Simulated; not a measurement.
A run of the program:

The input input.yaml:

```yaml
crystal:
  lattice:
    - [-1.582345, 1.582345, 1.582345]
    - [1.582345, -1.582345, 1.582345]
    - [1.582345, 1.582345, -1.582345]
  atoms:
    - { symbol: W, position: [0.0, 0.0, 0.0] }
kpoints:
  mp_grid: { grid: [12, 12, 12] }
scf:
  occupations: { method: fermi_dirac, width: 0.05 }
hamiltonian:
  xc: r2scan
  dispersion: d3bj
  pseudopotentials: { kind: all_electron, lapw: { basis_error: 0.001 } }
output:
  forces: true
  stress: true
relax:
  f_tol: 0.01
  max_steps: 60
  cell: {}
```

Potentials or basis: all-electron LAPW, scalar-relativistic.

The run is started by

```bash
$ dft run input.yaml --threads 1 --pin off --max-ram 3072MiB --backend cpu --events-out ev --progress --plain --runs-dir out
```

Hardware: 1 thread of Arm Neoverse V2 (shared host).

How long does it take, and how much memory?

It took 29 s on 1 thread of Arm Neoverse V2 (shared host), peak memory 0.34 GiB. Counts: scf iterations 20, plane waves 201, k points 72, bands 27, ion steps 4.
